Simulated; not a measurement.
BaGaSnH, DFT, LDA, all-electron LAPW, scalar-relativistic, run on 1 thread of Arm Neoverse V1 on a shared host.

The geometry is COD entry 4124025, unchecked; take it as a test cell. The listed cell was then made from it by scaling, straining or moving an atom.

Command: `dft run input.yaml --threads 1 --pin off --max-ram 4096MiB --backend cpu --events-out ev --progress --plain --runs-dir out`

```yaml
crystal:
  lattice:
    - [4.5293468578, 0.0, 0.0]
    - [-2.2646734289, 3.9225294413, 0.0]
    - [0.0, 0.0, 5.3523707407]
  atoms:
    - { symbol: Ba, position: [0.3333333333, 0.6666666667, 0.0] }
    - { symbol: Ga, position: [0.0, 0.0, 0.5877] }
    - { symbol: Sn, position: [0.6666666667, 0.3333333333, 0.4594] }
    - { symbol: H, position: [0.0, 0.0, 0.9092] }
kpoints:
  mp_grid: { grid: [6, 6, 5] }
  band_path:
    path:
      - [0.0, 0.0, 0.0]
      - [0.5, 0.0, 0.0]
      - [0.3333333333, 0.3333333333, 0.0]
      - [0.0, 0.0, 0.0]
      - [0.0, 0.0, 0.5]
      - [0.5, 0.0, 0.5]
      - [0.3333333333, 0.3333333333, 0.5]
      - [0.0, 0.0, 0.5]
      - [0.5, 0.0, 0.5]
    npoints: 5
scf:
  occupations: { method: fermi_dirac, width: 0.02 }
hamiltonian:
  xc: lda
  pseudopotentials: { kind: all_electron, lapw: { basis_error: 0.0005 } }
output:
  forces: true
  stress: true
  eigenvalues: true
```

(1) How large is the problem that the program sets up?

(2) Estimate the wall time and the peak memory.

Results:

(1) 27 irreducible k-points, 1787 plane waves at Γ, 50 bands.

(2) 2.9 min of wall time for 9 SCF iterations, with a peak of 0.57 GiB. Times on shared machines scatter by tens of per cent.
